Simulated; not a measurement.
## Notes on BaAg2S2

```
CELL_PARAMETERS angstrom
4.42644 0.00000 0.00000
-2.21322 3.83341 0.00000
0.00000 0.00000 7.26034
ATOMIC_POSITIONS crystal
Ba 0.00000 0.00000 0.00000
Ag 0.33330 0.66670 0.62250
Ag 0.66670 0.33330 0.37750
S 0.33330 0.66670 0.25290
S 0.66670 0.33330 0.74710
```

Level: PBE, no spin polarisation; 420 eV; 7×7×4 Γ-centred mesh; fermi-dirac occupations (width 0.012 eV); the program, fixed geometry.

**Charges.** Bader charges in e: Ba +1.39, Ag +0.30, S -1.00. In the mean Ba gives up most and S takes most.
**Stress.** The pressure is -0.5 GPa (compression positive), so with the atoms held at these fractions the cell would first shrink.
**Contacts.** Ag–S at 2.68 Å: least valence density 0.30 e/Å³ and ELF 0.22 there. Ag–Ag at 3.11 Å: least valence density 0.13 e/Å³ and ELF 0.10 there. Ba–S at 3.15 Å: least valence density 0.16 e/Å³ and ELF 0.13 there, a closed-shell (ionic or weak) contact. Both are smooth PAW fields, read partly inside the augmentation spheres.
**Electronic structure.** The gap is 0.93 eV, direct at the points sampled. A semilocal functional usually gives too small a gap.
**Forces.** The largest is on S5 (and as large on other atoms): 0.10 eV/Å, components (0.00, 0.00, -0.10). It makes 0° with the line to a nearest neighbour, Ag3 at 2.68 Å, pointing towards it.

Origin: a database entry at a rescaled volume.

Cost: the run behind this (5 atoms in its input) took 56 s (wall time) on one thread (processor not recorded). The program was a development build.
